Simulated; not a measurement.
## SnIr under changes of volume

One of the cells (19.055 Å³/atom); the others are scaled copies at fixed shape and fractional positions:

```
Ir Sn
1.0
     3.98000    0.00000    0.00000
    -1.99000    3.44678    0.00000
     0.00000    0.00000    5.55600
Ir Sn
2 2
Direct
  0.00000 0.00000 0.50000
  0.00000 0.00000 0.00000
  0.66667 0.33333 0.75000
  0.33333 0.66667 0.25000
```

```yaml
Program: an electronic-structure code
Functional: PBEsol
Potentials_or_basis: all-electron LAPW, scalar-relativistic
Cutoff: 266 eV (chosen from the basis error)
Basis_error_allowed: 0.002 eV/atom
k_mesh: 8 × 8 × 5
Occupations: fermi-dirac, width 0.05 eV
Spin: no spin polarisation
```

| volume (Å³/atom) | energy over the lowest point (meV/atom) | pressure (GPa) |
| --- | --- | --- |
| 17.911 | ? | ? |
| 18.292 | 25.42 | 9.6 |
| 18.673 | 7.83 | 5.3 |
| 19.055 | 0.00 | 1.4 |
| 19.436 | 0.86 | -2.0 |
| 19.817 | 9.44 | -5.1 |
| 20.198 | 24.86 | -7.8 |

What does the run at 17.911 Å³/atom give?

Energy over the lowest point 54.02 meV/atom; pressure 14.5 GPa.

Worked out: A Birch-Murnaghan fit of order 3 (a polynomial in V^(-2/3)) to the other rows has its minimum at 19.20 Å³/atom with B0 = V·E''(V) = 175 GPa and B' = 4.9 at fixed shape and positions, which overstates the stiffness. It gives 54.00 meV/atom at 17.911 Å³/atom, against the run's 54.02, and -dE/dV = 14.5 GPa, against 14.5.

Energies are extrapolated to zero smearing.

Timing: 6 timed runs behind this (PBEsol single point; inputs of 4 atoms) needed 26 to 27 s of wall time each (median 26 s), on 2 threads of Arm Neoverse V1. Launch command: `dft run input.yaml --threads 2 --pin off --max-ram 6144MiB --backend cpu --events-out ev --progress --plain --runs-dir out`. The hosts were shared with other jobs. The program was a development build.
